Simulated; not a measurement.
**GaGeTe: competing structures**

Computed with DFT PBEsol, scalar-relativistic, plane waves, PAW. Settings: cutoff 420 eV, Γ-centred meshes no coarser than 0.19 Å⁻¹ for metals and 0.3 Å⁻¹ for insulators (2π included), Gaussian smearing.

Temperature and zero-point effects are left out. Only the structures computed here compete, so a lower one can exist. For metals, differences of a few meV/atom aren't resolved. No dispersion correction is applied, so the spacing between layers, chains or molecules is poorly fixed, and with it the volume and density (GaGeTe R-3m). Spin–orbit coupling is left out. No run is spin-polarised.

```tsv
#	started from	space group	atoms	V (Å³/atom)	ΔE (meV/atom)	gap on mesh (eV)
1	database cell	R-3m (No. 166)	6	27.6	0	0.12
2	sites of a reported KLiSe cell, changed	P4/nmm (No. 129)	6	22.5	318	0.00
```

The lowest structure: Space group R-3m (No. 166), trigonal, a = 4.050 Å, c = 34.932 Å. Around Ga lie 1 Ge at 2.43 Å and 3 Te at 2.66 Å; Ge has 1 Ga at 2.43 Å and 3 Ge at 2.47 Å; around Te lie 3 Ga at 2.66 Å. Its energy against the elements is -0.209 eV/atom. The zero of energy is the lowest elemental structures computed at the same level; no fitted shifts are applied.

```xyz
6
Lattice="2.0248 1.1690 11.6439 -2.0248 1.1690 11.6439 0.0000 -2.3381 11.6439" Properties=species:S:1:pos:R:3 pbc="T T T"
Ga    0.0000    0.0000    8.8119
Ga    0.0000    0.0000   26.1198
Ge    0.0000    0.0000   11.2440
Ge    0.0000    0.0000   23.6877
Te    0.0000    0.0000    4.0999
Te    0.0000    0.0000   30.8318
```

The second: Space group P4/nmm (No. 129), tetragonal, a = 4.085 Å, c = 8.101 Å. Ga is coordinated by 4 Te at 2.90 Å, 4 Ge at 3.13 Å and 1 Te at 3.14 Å; Ge is coordinated by 4 Ge at 2.89 Å, 4 Ga at 3.13 Å and 4 Te at 3.30 Å; Te has 4 Ga at 2.90 Å, 1 Ga at 3.14 Å and 4 Ge at 3.30 Å.

Time and hardware: 9 of the runs behind this (inputs of 2 to 6 atoms) needed 0.92 s to 11 min of wall time each (median 42 s), on 1 to 4 threads of various Arm Neoverse and Intel Xeon processors (where recorded). Launch command of the longest: `dft run input.yaml --threads 1 --pin off --max-ram 2560MiB --backend cpu --events-out ev --progress --plain --runs-dir out`. Some hosts were shared, and the program was a development build.
